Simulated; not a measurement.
A plane-wave DFT run (scalar-relativistic PAW potentials unless the input names others): input and command.

```yaml
crystal:
  lattice:
    - [0.0, -5.4216800216, -5.0180433219]
    - [-4.6953126299, 2.7108400108, -5.0180433219]
    - [4.6953126299, 2.7108400108, -5.0180433219]
  atoms:
    - { symbol: Tl, position: [0.3816122151, 0.0473304902, 0.0475626517], spin: 0.2 }
    - { symbol: Al, position: [0.0554375747, 0.3894088472, 0.0556490818] }
    - { symbol: Al, position: [0.3897033178, 0.7211512784, 0.3896417603] }
    - { symbol: Al, position: [0.3897038538, 0.3894101253, 0.7213866437] }
    - { symbol: Al, position: [0.0554392352, 0.0554188868, 0.3896396146] }
    - { symbol: Al, position: [0.723694587, 0.7211489608, 0.0556496541] }
    - { symbol: Al, position: [0.7248429749, 0.3905575926, 0.3907890393] }
    - { symbol: Al, position: [0.0653724884, 0.7310853796, 0.7313166294] }
    - { symbol: Al, position: [0.7236979035, 0.0554178809, 0.7213825266] }
    - { symbol: Al, position: [0.102256695, 0.1086343326, 0.7681975905] }
    - { symbol: Al, position: [0.7820051288, 0.4477149731, 0.7797697108] }
    - { symbol: Al, position: [0.1022514941, 0.7679696976, 0.1088711047] }
    - { symbol: Al, position: [0.1138270269, 0.4477175716, 0.4479498313] }
    - { symbol: Al, position: [0.7869616852, 0.1121016328, 0.1123324052] }
    - { symbol: Al, position: [0.4429254889, 0.7679714158, 0.7681984175] }
    - { symbol: Al, position: [0.4463840607, 0.4526760752, 0.1123294667] }
    - { symbol: Al, position: [0.7820064728, 0.779539185, 0.4479496054] }
    - { symbol: Al, position: [0.4463893038, 0.1121023073, 0.4529082349] }
    - { symbol: "N", position: [0.223304407, 0.8890173965, 0.8892511744], spin: 0.2 }
    - { symbol: "N", position: [0.9332986111, 0.2624130974, 0.9272149845] }
    - { symbol: "N", position: [0.2612683002, 0.5990114521, 0.2626448162] }
    - { symbol: "N", position: [0.2612706398, 0.2624145806, 0.5992443887] }
    - { symbol: "N", position: [0.9332971491, 0.9269861843, 0.262646438] }
    - { symbol: "N", position: [0.5967017029, 0.5990073442, 0.9272133983] }
    - { symbol: "N", position: [0.5970668106, 0.2627852721, 0.2630110266] }
    - { symbol: "N", position: [0.9320547926, 0.5977675426, 0.5979998951] }
    - { symbol: "N", position: [0.5967044597, 0.9269845699, 0.599242534] }
    - { symbol: "N", position: [0.310253687, 0.3615212433, 0.9762044622], spin: 0.2 }
    - { symbol: "N", position: [0.9749525111, 0.640665248, 0.9876207996] }
    - { symbol: "N", position: [0.3102589583, 0.9759741441, 0.361756283], spin: 0.2 }
    - { symbol: "N", position: [0.3216757912, 0.640666158, 0.6408978433] }
    - { symbol: "N", position: [0.986541656, 0.3184270726, 0.3186565924] }
    - { symbol: "N", position: [0.6958019416, 0.9759737592, 0.9762046885], spin: 0.2 }
    - { symbol: "N", position: [0.652711705, 0.6522559024, 0.3186573231] }
    - { symbol: "N", position: [0.9749524084, 0.9873874824, 0.6408959893] }
    - { symbol: "N", position: [0.6527108262, 0.3184247343, 0.6524876835] }
  host:
    lattice:
      - [3.1302084199, 0.0, 0.0]
      - [-1.56510421, 2.7108400108, 0.0]
      - [0.0, 0.0, 5.0180433219]
    atoms:
      - { symbol: Al, position: [0.6666666667, 0.3333333333, 0.4992342259] }
      - { symbol: Al, position: [0.3333333333, 0.6666666667, 0.9992342259] }
      - { symbol: "N", position: [0.6666666667, 0.3333333333, 0.8807657741] }
      - { symbol: "N", position: [0.3333333333, 0.6666666667, 0.3807657741] }
total_charge: -1
basis:
  ecutwfc: 420
  xc_grid: 2
kpoints:
  mp_grid: { grid: [2, 2, 2], shift: [0.5, 0.5, 0.5] }
hamiltonian:
  xc: pbe
  pseudopotentials: { kind: nc }
scf:
  occupations: { method: gaussian, width: 0.01 }
  max_iter: 80
output:
  forces: true
  eigenvalues: true
magnetization:
  spin_polarized: true
  spin_orbit: true
```

```bash
dft run input.yaml --threads 4 --pin off --max-ram 10240MiB --backend cpu --events-out ev --progress --plain --runs-dir out
```

Problem. What will the program do with this input?

Solution. The program refuses it, because of spin-orbit coupling on scalar files and without noncollinear: true (magnetization: {"spin_polarized": true} → {"spin_polarized": true, "spin_orbit": true}; hamiltonian.pseudopotentials: not typed → {"kind": "nc"}). With the sound run's settings it is accepted.

Abridged log:
```
Error: 2 input errors — fix all and re-run
  1. inconsistent input (magnetization.spin_orbit, magnetization.noncollinear): true requires noncollinear: true — spin–orbit coupling acts on 2-spinor wavefunctions; set both flags
  2. inconsistent input (magnetization.spin_orbit, hamiltonian.pseudopotentials.kind): true requires a fully-relativistic hamiltonian.pseudopotentials.kind (nc_fr or paw_fr), or kind: all_electron without datasets and paw, which then solves Dirac's equation on LAPW. paw_fr resolves this project's PAW files (source: dft) by j as it reads them
```